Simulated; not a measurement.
## LuSb under changes of volume

One of the cells (28.076 Å³/atom); the others are scaled copies at fixed shape and fractional positions:

```
Lu Sb
1.0
     0.00000    3.03933    3.03933
     3.03933    0.00000    3.03933
     3.03933    3.03933    0.00000
Lu Sb
1 1
Cartesian
  0.0000 0.0000 0.0000
  3.0393 3.0393 3.0393
```

The cell is a database's computed one.

- Program: an electronic-structure code
- Functional: LDA
- Potentials or basis: all-electron LAPW, scalar-relativistic
- Cutoff: 221 eV (chosen from the basis error)
- Basis error allowed: 0.001 eV/atom
- k mesh: 8 × 8 × 8
- Occupations: fermi-dirac, width 0.05 eV
- Spin: no spin polarisation

```csv
volume (Å³/atom),energy over the lowest point (meV/atom),pressure (GPa)
26.391,0.00,-0.9
26.953,5.37,-2.3
27.514,?,?
28.076,29.68,-4.6
28.637,47.73,-5.7
29.199,69.16,-6.6
29.760,93.66,-7.4
```

Question: What does the run at 27.514 Å³/atom give?

Answer: Energy over the lowest point 15.42 meV/atom; pressure -3.5 GPa.

Worked out: A Birch-Murnaghan fit of order 3 (a polynomial in V^(-2/3)) to the other rows has its minimum at 26.09 Å³/atom, just outside them, with B0 = V·E''(V) = 73 GPa and B' = 4.0. It gives 15.41 meV/atom at 27.514 Å³/atom, against the run's 15.42, and -dE/dV = -3.5 GPa, against -3.5.

Energies are extrapolated to zero smearing.

Timing: 7 timed runs behind this (LDA single point; inputs of 2 atoms) needed 3.6 to 3.9 s of wall time each (median 3.8 s), on one thread of AMD EPYC 9R45 (Zen 5). Launch command: `dft run input.yaml --threads 1 --pin off --max-ram 3072MiB --backend cpu --events-out ev --progress --plain --runs-dir out`. The hosts were shared, and the program was a development build.
